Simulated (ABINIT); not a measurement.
Crystal: ScIn3.

```
CELL_PARAMETERS angstrom
4.46000 0.00000 0.00000
0.00000 4.46000 0.00000
0.00000 0.00000 4.46000
ATOMIC_POSITIONS crystal
In 0.50000 0.50000 0.00000
In 0.50000 0.00000 0.50000
In 0.00000 0.50000 0.50000
Sc 0.00000 0.00000 0.00000
```

```yaml
Program: ABINIT 10.8.3 (patched build)
Task: single point
Functional: PBE
Potentials_or_basis: JTH PAW PBE v2.0
Cutoff: 599 eV
k_mesh: 6 × 6 × 6
Occupations: fermi-dirac, width 0.05 eV
Spin: no spin polarisation
```

On this cell: pressure 3.3 GPa; largest force zero by symmetry; band gap on the k mesh none (metal or under the smearing width).

The same run follows on a disturbed copy (atoms moved at random, drawn with an rms of 0.05 Å):

```
CELL_PARAMETERS angstrom
4.46000 0.00000 0.00000
0.00000 4.46000 0.00000
0.00000 0.00000 4.46000
ATOMIC_POSITIONS crystal
In 0.50458 0.49369 0.98854
In 0.50669 0.00153 0.50090
In 0.99854 0.51103 0.50317
Sc 0.99874 0.99619 0.01711
```

Task: What changes?

Result: The energy (extrapolated to zero smearing) moves by +7.7 meV/atom; pressure 3.5 GPa; largest force 0.386 eV/Å; band gap on the k mesh none (metal or under the smearing width).

Forces on the atoms (eV/Å):
```
In  -0.148  0.060  0.276
In  -0.171  0.025  0.040
In   0.160 -0.225  0.007
Sc   0.159  0.140 -0.323
```

Stress tensor (GPa, compression positive):
```
 3.49 -0.04 -0.10
-0.04  3.52 -0.08
-0.10 -0.08  3.60
```

Timing: of two timed runs behind this (PBE single point; inputs of 4 atoms), the shorter took 76 s of wall time and the longer 6.9 min, on one thread of Arm Neoverse V2. Launch command: `abinit run.abi > log 2>&1`. The hosts were shared with other jobs, which can slow a run.
